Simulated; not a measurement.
The system is EuCo2P2.

```
CELL_PARAMETERS angstrom
-1.89076 1.89076 5.43496
1.89076 -1.89076 5.43496
1.89076 1.89076 -5.43496
ATOMIC_POSITIONS crystal
Eu 0.00000 0.00000 0.00000
Co 0.25000 0.75000 0.50000
Co 0.75000 0.25000 0.50000
P 0.35210 0.35210 0.00000
P 0.64790 0.64790 0.00000
```

The cell is a database's computed one.

| Quantity | Value |
| --- | --- |
| Program | unnamed code |
| Task | relaxation of cell and atoms |
| Functional | BLYP |
| Dispersion | D3(BJ) |
| Potentials or basis | built-in PAW |
| Cutoff | 420 eV (not typed: the program's choice for these potentials) |
| k mesh | 10 × 10 × 10 |
| Occupations | fermi-dirac, width 0.05 eV |
| Spin | collinear spin, ferromagnetic start |
| Starting moments | [7.0, 2.0, 2.0, 0.0, 0.0] μB |

At the start: volume 15.54 Å³/atom.

Question: Where does the relaxation end?

Answer: It ends after 8 steps and the volume is 14.87 Å³/atom (-4.3 %); space group I4/mmm (No. 139, to 0.05 Å); moment 7.44 μB per cell.

The path:
```csv
step,energy change (eV),largest force (eV/Å),volume (Å³)
1,0.0000,0.7062,77.72
2,-0.0786,0.0964,73.07
3,-0.0818,0.0570,73.91
4,-0.0821,0.0063,74.12
5,-0.0823,0.0149,74.20
6,-0.0825,0.0376,74.41
7,-0.0827,0.0014,74.35
8,-0.0810,0.0010,74.35
```

Final structure:
```
Eu Co P
1.0
    -1.85858    1.85858    5.38091
     1.85858   -1.85858    5.38091
     1.85858    1.85858   -5.38091
Eu Co P
1 2 2
Direct
  0.00000 0.00000 0.00000
  0.25000 0.75000 0.50000
  0.75000 0.25000 0.50000
  0.35965 0.35965 0.00000
  0.64035 0.64035 0.00000
```

Caveat: the plane-wave basis is chosen anew once the cell has moved, so the energies of steps on either side of that aren't comparable; without U or exact exchange the f levels are misplaced, which can close gaps and shift moments and volumes; the PAW data sets come from PBE, with cores solved anew for the run's functional, which leaves a small shift of forces and pressure.

The BLYP+D3(BJ) cell relaxation behind this (5 atoms in its input) took 3.9 min on 2 threads of Arm Neoverse V1, with a peak memory of 0.97 GiB. Command: `dft run input.yaml --threads 2 --pin off --max-ram 5632MiB --backend cpu --events-out ev --progress --plain --runs-dir out`. The host was shared with other jobs. The program was a development build.
